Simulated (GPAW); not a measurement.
A calculation with GPAW 26.7.0 of TiS2 (cli, structure from a POSCAR):

The input POSCAR:

```
TiS2
1.0
    3.4120000000      0.0000000000      0.0000000000
   -1.7060000000      2.9548786777      0.0000000000
    0.0000000000      0.0000000000      5.6950000000
Ti S
1 2
Direct
    0.0000000000      0.0000000000      0.0000000000
    0.6666666667      0.3333333333      0.7500000000
    0.3333333333      0.6666666667      0.2500000000
```

Potentials or basis: GPAW PAW data sets (gpaw-data 1.2.1), pw.

Launch:

```bash
$ OMP_NUM_THREADS=1 gpaw run POSCAR -p 'mode=PW(600),xc=PBE,kpts={size:(9,9,5),gamma:True},occupations={name:fermi-dirac,width:0.05},nbands=24,convergence={density:1e-05,energy:1e-05},maxiter=150,txt=gpaw.txt' --properties efs -w gs.gpw
```

**Question.** Write the same calculation in another form: ASE script, structure typed inline.

**Answer.** As run:

File run.py:

```python
from ase import Atoms
from ase.dft.bandgap import bandgap
from ase.io import write
from ase.units import GPa
from gpaw import GPAW, PW

atoms = Atoms(['Ti', 'S', 'S'],
              cell=[[3.412, 0.0, 0.0],
                    [-1.706, 2.9548786777, 0.0],
                    [0.0, 0.0, 5.695]],
              scaled_positions=[[0.0, 0.0, 0.0],
                                [0.6666666667, 0.3333333333, 0.75],
                                [0.3333333333, 0.6666666667, 0.25]],
              pbc=True)

calc = GPAW(mode=PW(600),
            xc='PBE',
            kpts={'size': (9, 9, 5), 'gamma': True},
            occupations={'name': 'fermi-dirac', 'width': 0.05},
            nbands=24,
            convergence={'density': 1e-05, 'energy': 1e-05},
            maxiter=150,
            txt='gpaw.txt')
atoms.calc = calc
energy = atoms.get_potential_energy()
forces = atoms.get_forces()
stress = atoms.get_stress()
calc.write('gs.gpw')
write('result.traj', atoms)
print(f'Energy: {energy:.6f} eV')
print('Forces (eV/A):')
print(forces.round(4))
print('Stress (GPa):', (stress / GPa).round(3))
print('Fermi level:', round(calc.get_fermi_level(), 4), 'eV')
print(f'Gap: {bandgap(calc)[0]:.4f} eV, direct: {bandgap(calc, direct=True)[0]:.4f} eV')
```

Potentials or basis: GPAW PAW data sets (gpaw-data 1.2.1), pw.

Run with:

```bash
$ OMP_NUM_THREADS=1 python run.py
```

Both were run:

|  | cli, structure from a POSCAR | ASE script, structure typed inline |
| --- | --- | --- |
| Pressure | 0.4 GPa | 0.4 GPa |
| Largest force | 0.096 eV/Å | 0.096 eV/Å |
| Band gap on the k mesh | none (metal or under the smearing width) | none (metal or under the smearing width) |

Keys that steer only the numerical path or the files written may differ.

Of two timed runs behind this (PBE single point; inputs of 3 atoms), the shorter took 28 s of wall time and the longer 43 s, on one thread of Arm Neoverse V1 or Intel Xeon Platinum 8488C (Sapphire Rapids). The hosts were shared, so the times are rough.
